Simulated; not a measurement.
Ru across functionals

```
Ru
1.0
     2.70580    0.00000    0.00000
    -1.35290    2.34329    0.00000
     0.00000    0.00000    4.28190
Ru
2
Direct
  0.33333 0.66667 0.25000
  0.66667 0.33333 0.75000
```

Atom numbers follow the list: Ru1, Ru2.

Conventional cell: a = 2.706 Å, b = 2.706 Å, c = 4.282 Å, α = 90.00°, β = 90.00°, γ = 120.00°. Around Ru (atom 1) lie 12 Ru at 2.65 to 2.71 Å.

The cell is COD entry 9017842, as deposited and not checked against the literature; nothing was relaxed.

One fixed cell is solved with several functionals by LAPW (all electrons), scalar-relativistically. A positive pressure means that the functional wants a larger cell.

Settings: a Γ-centred 14×14×8 k mesh, Fermi–Dirac smearing of 0.03 eV, basis error target 1 meV/atom, no spin polarisation.

```csv
setting,P (GPa),"lowest level at Γ above −25 eV, from the valence-band top or, without a gap, the Fermi level (eV)"
PBE,4.49,-7.97
LDA,-12.17,-8.04
PBEsol,?,-8.05
r²SCAN,?,-8.31
```

Question: What belongs in the row "PBEsol", column "P (GPa)"?

Answer: -6.27.

Question: Give the missing entry: row "r²SCAN", column "P (GPa)".

Answer: -1.95.

Cost: 4 timed runs behind this (inputs of 2 atoms) took 23 to 46 s of wall time each, on one thread (processor not recorded). The program was a development build.
